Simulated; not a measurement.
A plane-wave DFT run (scalar-relativistic PAW potentials unless the input names others): input and command.

```yaml
crystal:
  lattice:
    - [3.4863778627, 0.0, 0.0]
    - [-1.7431889314, 3.0192917963, 0.0]
    - [0.0, 0.0, 4.17804122]
  atoms:
    - { symbol: Mg, position: [0.6666666667, 0.3333333333, 0.75] }
    - { symbol: Mg, position: [0.3333333333, 0.6666666667, 0.25] }
    - { symbol: O, position: [0.6666666667, 0.3333333333, 0.25] }
    - { symbol: O, position: [0.3333333333, 0.6666666667, 0.75] }
basis:
  ecutwfc: 420
kpoints:
  mp_grid: { grid: [6, 6, 6] }
hamiltonian:
  xc: pbe
scf:
  occupations: { method: gaussian, width: 0.05 }
  mixing: { algorithm: anderson, beta: 0.001, ndim: 1 }
  max_iter: 50
output:
  forces: true
  eigenvalues: true
  stress: true
```

```bash
dft run input.yaml --threads 1 --pin off --max-ram 2560MiB --backend cpu --events-out ev --progress --plain --runs-dir out
```

Abridged log:
```
Basis set: ecut = 420 eV, 823 PW (Γ), exchange–correlation on 48×48×60 points (8 copies of the dense FFT grid, shifted against one another)
Bands: 20, of which v1, the nominal top of the filled ones, is band 16 counted from 1 (15 counted from 0)
Symmetry: 24 space group operations
k-points: 28 of 216
SCF iter   1: F=—  HF=-4988.117406 eV  |F-HF|=—  |Δ(HF+E_count)|=         —  Δρ=1.19e-3  dr2=2.73e-4  ethr=1.77e-3  ⟨swp⟩=5.5  Hψ=2594  notcnv=0
SCF iter   2: F=—  HF=-4988.117195 eV  |F-HF|=—  |Δ(HF+E_count)|=   2.11e-4  Δρ=1.14e-3  dr2=2.52e-4  ethr=8.53e-7  ⟨swp⟩=2.2  Hψ=1207  notcnv=0
SCF iter   3: F=—  HF=-4988.117195 eV  |F-HF|=—  |Δ(HF+E_count)|=   1.71e-7  Δρ=1.14e-3  dr2=2.52e-4  ethr=7.88e-7  ⟨swp⟩=1.0  Hψ=560  notcnv=0
SCF iter   4: F=—  HF=-4988.117194 eV  |F-HF|=—  |Δ(HF+E_count)|=   8.18e-7  Δρ=1.14e-3  dr2=2.51e-4  ethr=7.87e-7  ⟨swp⟩=1.0  Hψ=560  notcnv=0
SCF iter   5: F=—  HF=-4988.117195 eV  |F-HF|=—  |Δ(HF+E_count)|=   9.69e-7  Δρ=1.13e-3  dr2=2.51e-4  ethr=7.86e-7  ⟨swp⟩=1.0  Hψ=560  notcnv=0
SCF iter   6: F=—  HF=-4988.117195 eV  |F-HF|=—  |Δ(HF+E_count)|=   3.94e-7  Δρ=1.13e-3  dr2=2.50e-4  ethr=7.84e-7  ⟨swp⟩=1.0  Hψ=560  notcnv=0
SCF iter   7: F=—  HF=-4988.117196 eV  |F-HF|=—  |Δ(HF+E_count)|=   6.67e-7  Δρ=1.13e-3  dr2=2.50e-4  ethr=7.83e-7  ⟨swp⟩=1.0  Hψ=560  notcnv=0
SCF iter   8: F=—  HF=-4988.117197 eV  |F-HF|=—  |Δ(HF+E_count)|=   1.11e-6  Δρ=1.13e-3  dr2=2.49e-4  ethr=7.81e-7  ⟨swp⟩=1.0  Hψ=560  notcnv=0
   ...
SCF iter  28: F=—  HF=-4988.117207 eV  |F-HF|=—  |Δ(HF+E_count)|=   9.94e-7  Δρ=1.11e-3  dr2=2.40e-4  ethr=7.51e-7  ⟨swp⟩=1.0  Hψ=560  notcnv=0
SCF iter  29: F=—  HF=-4988.117207 eV  |F-HF|=—  |Δ(HF+E_count)|=   7.30e-7  Δρ=1.11e-3  dr2=2.39e-4  ethr=7.49e-7  ⟨swp⟩=1.0  Hψ=560  notcnv=0
SCF iter  30: F=—  HF=-4988.117208 eV  |F-HF|=—  |Δ(HF+E_count)|=   3.34e-7  Δρ=1.11e-3  dr2=2.39e-4  ethr=7.48e-7  ⟨swp⟩=1.0  Hψ=560  notcnv=0
SCF iter  31: F=—  HF=-4988.117667 eV  |F-HF|=—  |Δ(HF+E_count)|=   4.59e-4  Δρ=1.11e-3  dr2=2.41e-4  ethr=7.46e-7  ⟨swp⟩=1.7  Hψ=1721  notcnv=0
Mixer restart at iter 31: flushing history
iteration 31: the SCF's residuals had fallen too slowly under its mixing. It goes on by minimising its free energy, and can end on another state than longer mixing would; under `scf.algorithm: density_mixing` no SCF does so, but by `scf.convergence.dm_fallback`
SCF iter  32: F=—  HF=-4988.117952 eV  |F-HF|=—  |Δ(HF+E_count)|=   2.85e-4  Δρ=3.26e-4  dr2=2.53e-5  ethr=7.46e-7  ⟨swp⟩=3.0  Hψ=3546  notcnv=0
SCF iter  33: F=—  HF=-4988.117941 eV  |F-HF|=—  |Δ(HF+E_count)|=   1.15e-5  Δρ=5.24e-5  dr2=5.15e-7  ethr=7.92e-8  ⟨swp⟩=2.0  Hψ=2061  notcnv=0
SCF iter  34: F=-4988.117940 eV  HF=-4988.117940 eV  |F-HF|=1.12e-10  |Δ(HF+E_count)|=   2.30e-7  Δρ=1.68e-6  dr2=4.85e-10  ethr=3.13e-10  ⟨swp⟩=3.0  Hψ=1871  notcnv=0
SCF iter  35: F=-4988.117940 eV  HF=-4988.117940 eV  |F-HF|=1.10e-10  |Δ(HF+E_count)|=  3.64e-12  Δρ=1.68e-6  dr2=4.86e-10  ethr=1.52e-12  ⟨swp⟩=1.7  Hψ=1877  notcnv=0
SCF 1 converged in 35 iterations: F = -4988.117940 eV  dr2 = 4.86e-10
SCF converged after 35 iterations
Free energy (F): -4988.117940 eV
Harris-Foulkes:  -4988.117940 eV  (|F-HF|=1.10e-10)
Internal energy: -4988.117940 eV  (E = F + TS)
E sigma→0 (E₀):  -4988.117940 eV
Fermi energy:    7.939719 eV
--- Forces (eV/Å), atoms counted from 1 ---
  atom   1  Mg     0.00000000     0.00000000     0.00000000
  atom   2  Mg     0.00000000     0.00000000     0.00000000
  atom   3  O      0.00000000     0.00000000     0.00000000
  atom   4  O      0.00000000     0.00000000     0.00000000
--- Stress (GPa, compression-positive) ---
        4.179639       0.000000       0.000000
        0.000000       4.179639       0.000000
        0.000000       0.000000       5.264879
  P = ⅓ Tr σ = 4.5414 GPa (45.414 kbar)
```

One setting here is unusual or wrong in general: mixing far too weak (scf.mixing: not typed → {"algorithm": "anderson", "beta": 0.001, "ndim": 1}). For this cell it did little harm to the result: the run converged in 35 SCF iterations (reference: 6) with an energy at zero smearing within 0.01 meV/atom of the reference's, pressure 4.54 GPa, largest force 0.000 eV/Å, gap on the mesh 3.46 eV. A reference run from the same start on usual settings converged with pressure 4.54 GPa, largest force 0.000 eV/Å, gap on the mesh 3.46 eV.

The run took 11 s on 1 thread of Intel(R) Xeon(R) Processor @ 2.50GHz (Skylake/Cascade Lake) (shared host), peak memory 0.34 GiB.